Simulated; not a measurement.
## F, one cell by several methods

```xyz
4
Lattice="2.5563 -1.5840 0.0000 2.5563 1.5840 0.0000 -0.5621 0.0000 6.5977" Properties=species:S:1:pos:R:3 pbc="T T T"
F     3.5269    0.5061    3.9451
F     0.7426    0.5061    5.9514
F     1.0236   -0.5061    2.6526
F     3.8080   -0.5061    0.6463
```

Atom numbers follow the list: F1, F2, F3, F4.

The cell is the one relaxed in the Materials Project (mp-561203), not relaxed further here; entries there can be hypothetical.

Methods: DFT, r2SCAN, PAW with the program's default frozen-core files, scalar-relativistic; DFT, r2SCAN, all-electron PAW with datasets made for the crystal, scalar-relativistic; DFT, r2SCAN, all-electron LAPW, scalar-relativistic.

For PAW: a Γ-centred 10×10×4 k mesh, Fermi–Dirac smearing of 0.03 eV, cutoff 500 eV, no spin polarisation; the PAW files were made with PBE, and the program remakes their frozen cores for this functional. The crystal-made all-electron datasets (AE datasets) take a cutoff of 840 eV at this cell. LAPW targets a basis error of 1 meV/atom. The runs share mesh, smearing and spin set-up. Plane-wave (PAW) pressures include the program's estimate of the Pulay term.

Stress and pressure are positive in compression.

Levels count from the top of the valence band.

```
                       quantity     PAW  AE datasets    LAPW
                 pressure (GPa)       ?        -0.70   -0.71
                stress xx (GPa)    0.40         0.38    0.37
                stress yy (GPa)   -0.06        -0.02   -0.03
                stress zz (GPa)       ?        -2.47   -2.46
                stress xz (GPa)    0.19         0.18    0.18
          force on F1, z (eV/Å)       ?       -0.415  -0.413
                  band gap (eV)   3.591        3.574   3.573
 highest filled level at Γ (eV)   0.000        0.000   0.000
   lowest empty level at Γ (eV)   3.591        3.574   3.573
highest filled level at D2 (eV)  -0.309       -0.310  -0.310
  lowest empty level at D2 (eV)   4.294        4.275   4.274
 highest filled level at D (eV)  -0.309       -0.310  -0.310
   lowest empty level at D (eV)   4.294        4.275   4.274
```

What belongs in the row "stress zz (GPa)", column "PAW"?

-2.74.

What belongs in the row "pressure (GPa)", column "PAW"?

-0.80.

What belongs in the row "force on F1, z (eV/Å)", column "PAW"?

-0.450.

Cost: 3 timed runs behind this (inputs of 4 atoms) needed 34 s to 1.9 min of wall time each, on one thread (processor not recorded). Launch command: `dft run input.yaml --threads 1 --pin off --max-ram 3072MiB --backend cpu --events-out ev --progress --plain --runs-dir out`. The program was a development build.
